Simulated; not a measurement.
## What DFT gives for MgTl

```yaml
crystal:
  lattice:
    - [3.63630, 0.00000, 0.00000]
    - [0.00000, 3.63630, 0.00000]
    - [0.00000, 0.00000, 3.63630]
  atoms:
    - { symbol: Mg, position: [0.00000, 0.00000, 0.00000] }
    - { symbol: Tl, position: [0.50000, 0.50000, 0.50000] }
```

Method: PBE, no spin polarisation; PAW, plane waves to 420 eV, 9×9×9 Γ-centred mesh, fermi-dirac occupations (width 0.1 eV), atoms fixed.

**Charges.** Bader charges in e: Mg +1.28, Tl -1.28. In the mean Mg gives up most and Tl takes most.
**Contacts.** Mg–Tl at 3.15 Å: least valence density 0.10 e/Å³ and ELF 0.18 there. Mg–Mg at 3.64 Å: least valence density 0.07 e/Å³ and ELF 0.32 there. Tl–Tl at 3.64 Å: least valence density 0.11 e/Å³ and ELF 0.18 there. These are pseudo-fields; inside the PAW spheres they differ from the all-electron ones.
**Electronic structure.** It is a metal, with about 0.75 states/eV a cell as the mean within 0.25 eV of the Fermi level, mostly Tl p (70 %) and Tl s (12 %).
**Formation energy.** -0.04 eV an atom against the elements' usual phases (free molecules for gases, crystals otherwise, with no correction for O₂ or N₂), too near zero to call. Relaxing would lower it.
**Stress.** The pressure is 1.5 GPa (compression positive), so with the atoms held at these fractions the cell would first expand.

Origin: a database entry at a rescaled volume.

The run behind this (2 atoms in its input) took 12 s of wall time on one thread (processor not recorded). The program was a development build.
